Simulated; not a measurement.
**Mo2N (I4_1/amd)**

Computed with DFT r2SCAN, scalar-relativistic, plane waves, PAW.

Settings: cutoff 500 eV, Γ-centred mesh 12×12×12 on the computed 6-atom cell, Gaussian smearing of 0.10 eV; no spin polarisation.

The structure is relaxed at this level of theory with its symmetry kept. Whether it is the stable form of this composition wasn't checked.

```
Mo N
1.0
    -2.12708    2.12708    3.96461
     2.12708   -2.12708    3.96461
     2.12708    2.12708   -3.96461
Mo N
4 2
Direct
  0.26343 0.26343 0.00000
  0.01343 0.51343 0.50000
  0.48657 0.98657 0.50000
  0.73657 0.73657 0.00000
  0.00000 0.00000 0.00000
  0.75000 0.25000 0.50000
```

* Space group: I4_1/amd (No. 141)
* Volume per atom: 80.7 bohr³
* Formation energy from the elements' standard states (uncorrected): -0.318 eV/atom
* Generalised Kohn–Sham band gap: none (metal)
* Density of states at the Fermi level: 4.20 states/eV per cell
* Löwdin character within 0.5 eV of the Fermi level: Mo 4d 89 %, N 2p 7 %
* Bulk modulus: 314 GPa
* Its pressure derivative: 4.5
* Bader charges (e): Mo (4 in the cell) 0.78, N (2 in the cell) -1.57

A ferromagnetic start lost its moments in a first run, so spin was left out; other magnetic orders weren't tried.

Cost: 6 runs of about 17 core-minutes in all, on Intel Xeon Platinum 8488C (Sapphire Rapids) (shared hosts).